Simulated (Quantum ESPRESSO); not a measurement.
**MgF2 under changes of volume**

One of the cells (10.703 Å³/atom); the others are scaled copies at fixed shape and fractional positions:

```
CELL_PARAMETERS angstrom
3.24485 0.00000 0.00000
0.00000 1.41536 3.49563
0.00000 -1.41536 3.49563
ATOMIC_POSITIONS crystal
Mg 0.50000 0.98712 0.98712
F 0.50000 0.70012 0.70012
F 0.00000 0.43776 0.43776
```

The cell comes from a database or a generator and needn't be the stable form of this composition.

* Program: Quantum ESPRESSO 7.5
* Functional: PBE
* Potentials or basis: SSSP 1.3 efficiency PBE
* Cutoff: 748 eV
* Density cutoff: 5987 eV
* k mesh: 8 × 10 × 10
* Occupations: fermi-dirac, width 0.05 eV
* Spin: no spin polarisation

| volume (Å³/atom) | energy over the lowest point (meV/atom) | pressure (GPa) | gap on the mesh (eV) | largest force (eV/Å) |
| --- | --- | --- | --- | --- |
| 10.061 | 11.99 | 6.7 | 6.03 | 0.175 |
| 10.275 | 4.79 | 4.1 | 5.87 | 0.123 |
| 10.489 | 0.91 | 1.7 | 5.72 | 0.075 |
| 10.703 | 0.00 | -0.4 | 5.58 | 0.031 |
| 10.917 | ? | ? | ? | ? |
| 11.131 | 5.94 | -4.0 | 5.31 | 0.064 |
| 11.345 | 12.26 | -5.5 | 5.19 | 0.095 |

Problem. What does the run at 10.917 Å³/atom give?

Solution. Energy over the lowest point 1.77 meV/atom; pressure -2.3 GPa; gap on the mesh 5.45 eV; largest force 0.031 eV/Å.

Worked out: A Birch-Murnaghan fit of order 3 (a polynomial in V^(-2/3)) to the other rows has its minimum at 10.66 Å³/atom with B0 = V·E''(V) = 102 GPa and B' = 4.4 at fixed shape and positions, which overstates the stiffness. It gives 1.77 meV/atom at 10.917 Å³/atom, against the run's 1.77, and -dE/dV = -2.3 GPa, against -2.3. A straight line through the other rows of the gap, of slope -6.98 eV per unit of ln V, gives 5.45 eV, against the run's 5.45.

Energies are extrapolated to zero smearing.

A mesh can miss the band edges.

Cost: 7 timed runs behind this (PBE single point; inputs of 3 atoms) took 30 to 37 s of wall time each (median 35 s), on one thread of Intel Xeon Platinum 8375C (Ice Lake). Launch command: `OMP_NUM_THREADS=1 pw.x -in pw.in > pw.out`. The hosts were shared with other jobs, which can slow a run.
